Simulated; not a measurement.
The system is NaNiO2.

```
Ni Na O
1.0
     1.47259    0.85020    5.17285
    -1.47259    0.85020    5.17285
     0.00000   -1.70040    5.17285
Ni Na O
1 1 2
Cartesian
  0.0000 0.0000 0.0000
  0.0000 0.0000 7.7593
  0.0000 0.0000 11.3446
  0.0000 0.0000 4.1740
```

Measurements of this composition are mostly on another form, of space group No. 12.

Base run:

- Program: an electronic-structure code
- Functional: PBEsol
- Potentials or basis: built-in PAW
- Cutoff: 420 eV (not typed: the program's choice for these potentials)
- k mesh: 10 × 10 × 10
- Occupations: fermi-dirac, width 0.05 eV
- Spin: collinear spin, ferromagnetic start
- Starting moments: [1.0, 0.0, 0.0, 0.0] μB

Its results: band gap on the k mesh none (metal or under the smearing width); pressure -1.2 GPa; net moment 1.00 μB per cell; site moments Ni +0.74; Na +0.01; O +0.10 μB; largest force 0.315 eV/Å.

Question: The run is repeated on the same cell with these changes: hubbard terms from none to Ni d U = 8 eV; hubbard projectors from none to ortho-atomic (the default). What comes out?

Answer: Band gap on the k mesh none (metal or under the smearing width); pressure 8.0 GPa; net moment 1.00 μB per cell; site moments Ni +1.41; Na +0.00; O -0.22 μB; largest force 0.673 eV/Å.

Caveats: a cell with one magnetic atom can't hold antiferromagnetic order, which such compounds often take; the PAW data sets come from PBE, with cores solved anew for the run's functional, which leaves a small shift of forces and pressure; the density of states is complete only up to the lowest level of the last band computed; semilocal functionals often make such compounds metallic where correlation or magnetic order opens a gap, which also shifts bond lengths (some runs); the magnetic or orbital state may not be the lowest (some runs).

Run times: of two timed runs behind this (inputs of 4 atoms), the shorter took 45 s of wall time and the longer 89 s, on 2 threads of Arm Neoverse N1. Launch command: `dft run input.yaml --threads 2 --pin off --max-ram 5632MiB --backend cpu --events-out ev --progress --plain --runs-dir out`. The hosts were shared with other jobs. The program was a development build.
